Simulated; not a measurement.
**Ta$_{2}$C: enthalpy against pressure**

Ta$_{2}$C, P-3m1, a = 3.122 Å, c = 4.962 Å. The structure is a COD entry; whether it is the stable form wasn't checked. The program: PBE, PAW, 420 eV, Γ-centred 15×15×8 mesh on 3 atoms, Gaussian smearing 0.10 eV; no spin polarisation. Cell and atoms are relaxed at each pressure, and no other structure is tried, so the rows at high pressure may lie past a change of phase. y is the enthalpy over the state at zero pressure; there V0 = 13.957 Å³/atom. The pressures are the targets, met within 0.03 GPa.

```tsv
P (GPa)	y (eV/atom)
-2.0	-0.1749
0.0	0.0000
2.0	0.1736
5.0	0.4315
10.0	?
20.0	1.6826
40.0	3.2682
```

Fit y = c1 P + c2 P² + c3 P³ to the other rows, say what c1 and c2 mean, and predict the missing value.

Least squares on the rows shown. y = 0.087104 P − 0.00016245 P² + 6.8692×10⁻⁷ P³. Since dH/dP = V, c1 is V0: 0.087104 eV/GPa × 160.2 = 13.954 Å³ against 13.957; c2 = −V0/(2B0) gives B0 = 268 GPa, where a Birch–Murnaghan fit to the volumes of the same runs (not shown) gives 258 GPa. At P = 10.0 the fit asked for gives 0.8555 eV/atom. The run gave 0.8554 eV/atom, so the fit is 0.0001 eV/atom too high, a small miss on the scale of the series.

Spin–orbit coupling is left out, which can shift energies with elements as heavy as these.

Run times: 7 of the runs behind this (inputs of 3 atoms) took 32 to 67 s of wall time each (median 36 s), on one thread of Intel Xeon Platinum 8488C (Sapphire Rapids), where recorded. Of these: PBE cell relaxation, 67 s. Some hosts were shared, so the times are rough. The program was a development build.
